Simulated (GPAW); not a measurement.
# TiAl3: relaxation of cell and atoms with PBEsol+D4

TiAl3:

```xyz
4
Lattice="3.9557 0.0000 0.0000 0.0000 3.9557 0.0000 0.0000 0.0000 3.9557" Properties=species:S:1:pos:R:3 pbc="T T T"
Ti    0.0000    0.0000    0.0000
Al    0.0000    1.9778    1.9778
Al    1.9778    0.0000    1.9778
Al    1.9778    1.9778    0.0000
```

The cell comes from a database or a generator and needn't be the stable form of this composition.

* Program: GPAW 26.7.0
* Task: relaxation of cell and atoms
* Functional: PBEsol
* Dispersion: D4
* Potentials or basis: PAW data sets generated in the run's folder for this functional
* Cutoff: 600 eV
* Basis: pw
* k mesh: 7 × 7 × 7
* Occupations: fermi-dirac, width 0.05 eV
* Spin: no spin polarisation
* Maxiter: 150
* Optimizer: BFGS
* Fmax: 0.02 eV/Å
* Max steps: 60
* Convergence: density=1e-05 forces=0.0001

```json
{"Relaxed volume": "15.14 Å³/atom", "Relaxed cell": "a = 3.927 Å, b = 3.927 Å, c = 3.927 Å, α = 90.00°, β = 90.00°, γ = 90.00°", "Space group after relaxing (to 0.05 Å)": "Pm-3m (No. 221)", "Energy gained by relaxing": "2.0 meV/atom", "Ionic steps": "3", "Pressure after relaxing": "0.1 GPa", "Band gap on the k mesh": "none (metal or under the smearing width)", "Dispersion energy per atom": "-0.197 eV"}
```

The path:
| step | energy change (eV) | largest force (eV/Å) | pressure (GPa) | volume (Å³) |
| --- | --- | --- | --- | --- |
| 1 | 0.0000 | 0.0000 | -2.37 | 61.90 |
| 2 | -0.0020 | 0.0000 | -2.11 | 61.74 |
| 3 | -0.0079 | 0.0000 | 0.05 | 60.57 |

Final structure:
```cif
data_structure
_symmetry_space_group_name_H-M 'P 1'
_symmetry_Int_Tables_number 1
_cell_length_a 3.9273
_cell_length_b 3.9273
_cell_length_c 3.9273
_cell_angle_alpha 90.000
_cell_angle_beta 90.000
_cell_angle_gamma 90.000
_cell_volume 60.57
loop_
_atom_site_label
_atom_site_type_symbol
_atom_site_fract_x
_atom_site_fract_y
_atom_site_fract_z
_atom_site_occupancy
Ti1 Ti 0.00000 0.00000 0.00000 1
Al1 Al 0.00000 0.50000 0.50000 1
Al2 Al 0.50000 0.00000 0.50000 1
Al3 Al 0.50000 0.50000 0.00000 1
```

Levels at points of the mesh, in eV from the Fermi level:
```tsv
k point	band 6	band 7	band 8	band 9	band 10	band 11	band 12	band 13	band 14	band 15
(0.00, 0.00, 0.00)	-3.23	-3.23	-2.27	-2.27	-2.27	0.08	0.08	0.08	0.61	4.19
```

Wall time 46 s on 1 thread of Arm Neoverse V2, on a shared host, peak memory 0.2 GiB.

Caveat: the real-space grid changes only in steps as the cell moves; pairwise dispersion overbinds metals, which lowers pressure and volume.
